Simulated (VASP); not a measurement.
# MgSe: surface energy

MgSe, slab, 20 atoms in the cell. PBE; PAW potentials Se, Mg (PBE set).

Crystal: MgSe, Fm-3m; Vacuum (Å): 20; k-point spacing in the plane (1/Å): 0.2; Face: (2 1 1); Atomic planes: 10; Starting cell: bulk cell relaxed first with the same functional.

## Input

INCAR.step1:
```
PREC = Accurate
ENCUT = 380
EDIFF = 1E-7
ISMEAR = 0
SIGMA = 0.02
LREAL = F
LASPH = T
ALGO = Normal
NELM = 120
LWAVE = F
LCHARG = F
GGA = PE
KPAR = 4
```

INCAR.step2, as INCAR.step1 but for:
```
+ LVHAR = T
+ LVACPOTAV = T
+ LDIPOL = T
+ IDIPOL = 3
+ DIPOL = 0.5 0.5 0.5
```

KPOINTS.step1:
```
Automatic mesh
0
Gamma
  4 9 47
  0 0 0
```

KPOINTS.step2:
```
Automatic mesh
0
Gamma
  4 9 1
  0 0 0
```

POSCAR.step1:
```
MgSe
1.0
    9.5332066106      0.0000000000      0.0000000000
    0.0000000000      3.8919153013      0.0000000000
   -3.1777355369      1.9459576507      1.1234991735
Se Mg
1 1
Direct
    0.5000000000      0.0000000000      0.0000000000
    0.0000000000      0.0000000000      0.0000000000
```

POSCAR.step2:
```
MgSe
1.0
    9.5332066106      0.0000000000      0.0000000000
    0.0000000000      3.8919153013      0.0000000000
    0.0000000000      0.0000000000     30.1114925628
Se Mg
10 10
Direct
    0.3333333333      0.2500000000      0.3320991140
    0.0000000000      0.7500000000      0.3694104220
    0.6666666667      0.2500000000      0.4067217300
    0.3333333333      0.7500000000      0.4440330380
    0.0000000000      0.2500000000      0.4813443460
    0.6666666666      0.7500000000      0.5186556540
    0.3333333333      0.2500000000      0.5559669620
    0.0000000000      0.7500000000      0.5932782700
    0.6666666666      0.2500000000      0.6305895780
    0.3333333333      0.7500000000      0.6679008860
    0.8333333333      0.2500000000      0.3320991140
    0.5000000000      0.7500000000      0.3694104220
    0.1666666667      0.2500000000      0.4067217300
    0.8333333333      0.7500000000      0.4440330380
    0.5000000000      0.2500000000      0.4813443460
    0.1666666666      0.7500000000      0.5186556540
    0.8333333333      0.2500000000      0.5559669620
    0.5000000000      0.7500000000      0.5932782700
    0.1666666666      0.2500000000      0.6305895780
    0.8333333333      0.7500000000      0.6679008860
```

Commands (each step's output is kept before the next begins):
```
cat potpaw_PBE.64/Se/POTCAR potpaw_PBE.64/Mg/POTCAR > POTCAR
cp INCAR.step1 INCAR
cp KPOINTS.step1 KPOINTS
cp POSCAR.step1 POSCAR
mpirun -np 4 vasp_std > vasp.out
rm WAVECAR CHG
cp INCAR.step2 INCAR
cp KPOINTS.step2 KPOINTS
cp POSCAR.step2 POSCAR
mpirun -np 4 vasp_std > vasp.out
```

## Result

- Surface energy, atoms not relaxed (J/m²): 1.38
- Work function, upper and lower face (eV): 4.41, 4.41

Work function: 4.41 eV on both faces.

Limits: The atoms keep their starting positions, so the number serves for convergence, not as the relaxed result.

VASP 6.6.1 took 322 s on 4 cores (Intel Xeon 6975P-C (Granite Rapids)), a shared host.
